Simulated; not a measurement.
# NiS (P6_3/mmc): further runs

The runs below take NiS through single point, with PBEsol.

Program: an electronic-structure code. These are calculated values, not measurements. Logs are shortened: lines on timing, memory, paths and dates and some standing lists are left out, and cuts for length are marked.

**1. The structure**

Symmetry: P6_3/mmc, No. 194, hexagonal system. Conventional cell: a = 3.425 Å, b = 3.425 Å, c = 5.340 Å, α = 90.00°, β = 90.00°, γ = 120.00°. Around Ni (site symmetry -3m) lie 6 S at 2.39 Å and 2 Ni at 2.67 Å. Around S (site symmetry -6m2) lie 6 Ni at 2.39 Å.

**2. Single point, PBEsol, collinear spin, ferromagnetic start**

input.yaml

```yaml
crystal:
  lattice:
    - [3.425, 0.0, 0.0]
    - [-1.7125, 2.966137008, 0.0]
    - [0.0, 0.0, 5.34]
  atoms:
    - { symbol: Ni, position: [0.0, 0.0, 0.5], spin: 0.5 }
    - { symbol: Ni, position: [0.0, 0.0, 0.0], spin: 0.5 }
    - { symbol: S, position: [0.6666666667, 0.3333333333, 0.75] }
    - { symbol: S, position: [0.3333333333, 0.6666666667, 0.25] }
hamiltonian:
  xc: pbesol
  pseudopotentials: { kind: paw }
magnetization:
  spin_polarized: true
  initial_magnetization: 1.0
  spin_locking: { lock_magnetization: hard }
kpoints:
  mp_grid: { grid: [8, 8, 4] }
scf:
  occupations: { method: fermi_dirac, width: 0.05 }
  lower_state_search: "off"
output:
  forces: true
  stress: true
  eigenvalues: true
```

Potentials or basis: built-in PAW.

The run is started by

```sh
dft run input.yaml --threads 2 --pin off --max-ram 5632MiB --backend cpu --events-out ev --progress --plain --runs-dir out
```

Standard output:

```text
Warning: output.stress: scf.convergence.dr2_threshold = 1e-7 eV (the SCF's general default) is looser than the 4e-10 eV advised for a printed stress (1e-10 eV for each atom of the cell: 4). What an SCF threshold leaves in a stress goes as its square root, and in the free energy as the threshold itself, and one threshold admits the most on a small cell: of the crystals measured, under no hybrid functional and no lock of the moments, on runs that ended without the residual-converged pass, on stresses that held no estimate of that error, the worst erred by over 100 MPa in a component at 1e-7 eV an atom and by under 5 at 1e-10. Set scf.convergence.dr2_threshold to 4e-10 eV or tighter. The threshold is an SCF's pass mark: one that does not reach it within its budget of iterations ends unconverged, or closes short of it on a stop that the run arms, and scf.convergence.dr2_threshold's page says what that costs each kind of run
Warning: RAYON_NUM_THREADS=2 ignored (pool sized by the plan → 2); use --threads N
Engine: dft, x86_64-unknown-linux-gnu
Pseudopotentials: kind: paw
Pseudopotential: Ni, paw, valence charge 18, recommended cutoff 420 eV (normal), Ni.paw
Pseudopotential: S, paw, valence charge 6, recommended cutoff 420 eV (normal), S.paw
Functional definition: PBEsol
  exchange = pbesol_x
  correlation = pbesol_c
Crystal: 4 atoms, lattice volume = 54.249 Å³
Basis set: ecut = 420 eV, 1085 PW (Γ), exchange–correlation on 48×48×72 points (8 copies of the dense FFT grid, shifted against one another)
Bands: 30, of which v1, the nominal top of the filled ones, is band 24 counted from 1 (23 counted from 0)
Symmetry: 24 space group operations
Space group: P63/mmc (ITA 194), of the structure as read, at distance tolerance 3.8e-5 Å
Magnetic group: BNS 194.263 (UNI 1493), of the structure as read, at distance tolerance 3.8e-5 Å
k-points: 30 of 256
Non-local potential: Ni, projectors of the file, l = 0: 3, l = 1: 2, l = 2: 3, l = 3: 1
Non-local potential: S, projectors of the file, l = 0: 2, l = 1: 2, l = 2: 2
PAW form: soft (Blöchl's): semilocal exchange-correlation on the pseudo side does not see the compensation charge
PAW frozen core: Ni, regenerated for the run's functional, and the local potential with it (the file was generated under x = pbe(κ = 0.804, μ = 0.2195149727645171), c = pbe(β = 0.06672455060314922))
PAW frozen core: S, regenerated for the run's functional, and the local potential with it (the file was generated under x = pbe(κ = 0.804, μ = 0.2195149727645171), c = pbe(β = 0.06672455060314922))
PAW one-centre angular grid: Ni, 590 points (default); XC on 64 Gauss nodes
PAW one-centre angular grid: S, 110 points (default); XC on 64 Gauss nodes
Initial density: superposition of atomic densities (chi_scale 0.1, normalization cell)
Starting moments: Σ|m| = 1 μB on 2 of 4 sites
Initial wavefunctions: pseudopotential atomic-orbital guess
Functional: x = pbesol(κ = 0.804, μ = 0.12345679012345678), c = pbesol(β = 0.046)
SCF iter   1: F=—  HF=-13382.145283 eV  |F-HF|=—  |Δ(HF+E_count)|=         —  Δρ=8.40e-2 (↑5.64e-2 ↓8.40e-2)  dr2=8.64e0  dr2_m=1.05e-1  M=1.000 μB ∫|m|=1.000 μB  β_m=0.30  ethr=3.10e-3  ⟨swp⟩=5.2  Hψ=6938  notcnv=0
preconditioner: auto → Kerker (q_TF=auto, 2.673 Å⁻¹)  [metal: Δε(μ)=0.022 eV  Ē_g=9.264 eV  σ=0.050 eV  W_gap=0.11  n_scr=22 (ndim 8)  ℏωp=28.5 eV  f_vac=0.000  D(μ)=2.43/eV (n_scr^D=22)]
spin=Collinear: Kerker preconditioning applied to the charge; magnetization (m = ρ↑ − ρ↓) channel mixes plain (no charge-response kernel on spin).
SCF iter   2: F=—  HF=-13381.306480 eV  |F-HF|=—  |Δ(HF+E_count)|=   8.39e-1  Δρ=2.47e-2 (↑2.05e-2 ↓2.47e-2)  dr2=3.53e-1  dr2_m=1.57e-2  M=1.000 μB ∫|m|=1.000 μB  β_m=0.29  ethr=3.10e-3  ⟨swp⟩=3.5  Hψ=4190  notcnv=0  defer=24
SCF iter   3: F=—  HF=-13381.172716 eV  |F-HF|=—  |Δ(HF+E_count)|=   1.34e-1  Δρ=1.90e-2 (↑1.11e-2 ↓1.90e-2)  dr2=4.00e-1  dr2_m=1.21e-2  M=1.000 μB ∫|m|=1.000 μB  β_m=0.47  ethr=7.35e-4  ⟨swp⟩=2.4  Hψ=3383  notcnv=0  defer=13
SCF iter   4: F=—  HF=-13381.068400 eV  |F-HF|=—  |Δ(HF+E_count)|=   1.04e-1  Δρ=6.65e-3 (↑5.26e-3 ↓6.65e-3)  dr2=4.61e-2  dr2_m=1.01e-3  M=1.000 μB ∫|m|=1.000 μB  β_m=0.74  ethr=7.35e-4  ⟨swp⟩=2.0  Hψ=2127  notcnv=0  defer=13
SCF iter   5: F=—  HF=-13381.057238 eV  |F-HF|=—  |Δ(HF+E_count)|=   1.12e-2  Δρ=2.21e-3 (↑1.66e-3 ↓2.21e-3)  dr2=7.96e-3  dr2_m=1.03e-4  M=1.000 μB ∫|m|=1.000 μB  β_m=0.74  ethr=9.60e-5  ⟨swp⟩=2.7  Hψ=3274  notcnv=0  defer=13
SCF iter   6: F=—  HF=-13381.055397 eV  |F-HF|=—  |Δ(HF+E_count)|=   1.84e-3  Δρ=8.80e-4 (↑8.80e-4 ↓8.54e-4)  dr2=1.63e-3  dr2_m=3.19e-6  M=1.000 μB ∫|m|=1.000 μB  β_m=0.87  ethr=1.66e-5  ⟨swp⟩=2.6  Hψ=2764  notcnv=0  defer=13
SCF iter   7: F=—  HF=-13381.055336 eV  |F-HF|=—  |Δ(HF+E_count)|=   6.10e-5  Δρ=2.37e-4 (↑2.32e-4 ↓2.37e-4)  dr2=8.62e-5  dr2_m=1.28e-7  M=1.000 μB ∫|m|=1.000 μB  β_m=0.88  ethr=3.39e-6  ⟨swp⟩=1.0  Hψ=1787  notcnv=0  defer=13
SCF iter   8: F=—  HF=-13381.055341 eV  |F-HF|=—  |Δ(HF+E_count)|=   5.45e-6  Δρ=3.46e-5 (↑3.46e-5 ↓3.42e-5)  dr2=1.79e-6  dr2_m=1.22e-8  M=1.000 μB ∫|m|=1.000 μB  β_m=0.94  ethr=1.80e-7  ⟨swp⟩=2.6  Hψ=2774  notcnv=0  defer=13
SCF iter   9: F=-13381.055342 eV  HF=-13381.055342 eV  |F-HF|=2.08e-8  |Δ(HF+E_count)|=   5.05e-7  Δρ=6.70e-6 (↑5.10e-6 ↓6.70e-6)  dr2=4.46e-8  dr2_m=9.62e-10  M=1.000 μB ∫|m|=1.000 μB  ethr=2.08e-10  ⟨swp⟩=3.9  Hψ=7549  notcnv=0
SCF 1 converged in 9 iterations: F = -13381.055342 eV  dr2 = 4.46e-8
SCF converged after 9 iterations
Stability checked in part: among states of this total moment the steps that led to this state did not find it unstable. No probe was made; neither looks for a lower state of another moment (fixed_total_moment; see scf.lower_state_search)
Magnetization: 1.0000 μB (24.5000 up, 23.5000 down)
Absolute magnetization: 1.0005 μB (∫|ρ↑−ρ↓|, with the PAW one-centre terms)
Spin contamination: 0.0040 ħ² per cell (⟨S²⟩ above its minimum at these occupations)
Per-site moments (μB) at R_I (Å): [(0.37220757022228096, 0.9841763609148467), (0.37220757022228024, 0.9841763609148467), (0.0929489419611418, 0.9841763609148467), (0.09294894196114165, 0.9841763609148467)]
Free energy (F): -13381.055342 eV
Harris-Foulkes:  -13381.055342 eV  (|F-HF|=2.08e-8)
Internal energy: -13381.029688 eV  (E = F + TS)
E sigma→0 (E₀):  -13381.042515 eV
Entropy (-TS):   -0.025654 eV (-6.413 meV/atom)
Fermi energy:    12.821230 (↑ 12.974439, ↓ 12.668021) eV
--- Per-component energies (eV) ---
  E_band       = -698.940875
  E_kinetic    = 778.853254
  E_local      = -8974.348429  (includes V_loc(G=0)·N_el)
  E_nonlocal   = 1342.509922
  E_hartree    = 3809.326583
  E_xc         = -359.758183
  E_vxc        = -391.648945  (∫ρ·V_xc dr)
  E_paw        = -4367.105183  (= ΣΔE_a)
  E_vpaw       = -1072.954298  (= ΣTr[D̂ρ^β])
  E_aug_tail   = 0.000897  (compensation charges beyond the density's cutoff)
  E_ewald      = -5611.027025
  E_core_change = 0.518476  (= ΣΔE_core)
  E_smearing   = -0.025654  (= −TS)
  E_closure    = -0.000000  (closes the sum)
  Σ components = -13381.055342   (vs F -13381.055342, Δ=0.00e0)
--- Forces (eV/Å), atoms counted from 1 ---
  atom   1  Ni    -0.00000000    -0.00000000     0.00000000
  atom   2  Ni     0.00000000     0.00000000    -0.00000000
  atom   3  S      0.00000000    -0.00000000    -0.00000000
  atom   4  S     -0.00000000     0.00000000     0.00000000
  max |Σ_I F_I| component: 4.63e-18 eV/Å
--- Stress (GPa, compression-positive) ---
       -6.271893      -0.000000       0.000000
       -0.000000      -6.271893      -0.000000
        0.000000      -0.000000     -11.053668
  P = ⅓ Tr σ = -7.8658 GPa (-78.658 kbar)
--- Band table (eV; the first three rows and the last of 60) ---
  k-point 0 ↑: bands = ["-90.4305", "-90.4261", "-51.0457", "-50.9907", "-50.9694", "-50.9694", "-50.9643", "-50.9643", "-2.9118", "-0.6271", "5.0578", "7.9908", "7.9908", "9.5977", "10.2753", "10.2753", "10.3464", "10.3464", "11.1873", "11.1873", "11.2996", "11.2996", "11.9093", "12.2795", "14.2314", "14.2314", "16.4250", "17.0574", "19.5197", "19.5197"]
  k-point 1 ↑: bands = ["-90.4299", "-90.4268", "-51.0377", "-50.9988", "-50.9686", "-50.9686", "-50.9650", "-50.9650", "-2.6733", "-1.1219", "5.9217", "8.1849", "8.1849", "9.3845", "9.6105", "9.6105", "10.3847", "10.3847", "10.9708", "10.9708", "11.1648", "11.8878", "12.2134", "12.2134", "13.9948", "13.9948", "16.9630", "17.9175", "19.6345", "19.6345"]
  k-point 2 ↑: bands = ["-90.4283", "-90.4283", "-51.0182", "-51.0182", "-50.9668", "-50.9668", "-50.9668", "-50.9668", "-2.0067", "-2.0067", "7.8031", "7.8031", "8.7486", "8.7486", "8.7486", "8.7486", "10.6638", "10.6638", "10.6638", "10.6638", "11.1941", "11.1941", "13.2819", "13.2819", "13.2819", "13.2819", "18.0501", "18.0501", "20.1832", "20.1832"]
  k-point 29 ↓: bands = ["-89.9780", "-89.9780", "-50.5556", "-50.5556", "-50.5433", "-50.5433", "-50.5423", "-50.5423", "-0.4140", "-0.4140", "6.1327", "6.1327", "7.1872", "7.1872", "8.7635", "8.7635", "10.9550", "10.9550", "11.2501", "11.2501", "11.5937", "11.5937", "11.9465", "11.9465", "14.2946", "14.2946", "17.9146", "17.9146", "19.4399", "19.4399"]
```

Wall time 0.89 s (2 threads of AMD EPYC 9R45 (Zen 5), shared host); peak memory 0.43 GiB.

Results:

| Item | Value |
| --- | --- |
| Free energy | -13381.0553 eV |
| Pressure | -7.9 GPa |
| Net moment | 1.00 μB per cell |
| Absolute moment | 1.00 μB per cell |
| Site moments | Ni +0.37; S +0.09 μB |

Caveat: the total moment is fixed, so each spin has its own Fermi level; the PAW data sets come from PBE, with cores solved anew for the run's functional, which leaves a small shift of forces and pressure; the thresholds are loose for stress.

(Part 1 of 2 ends here.)
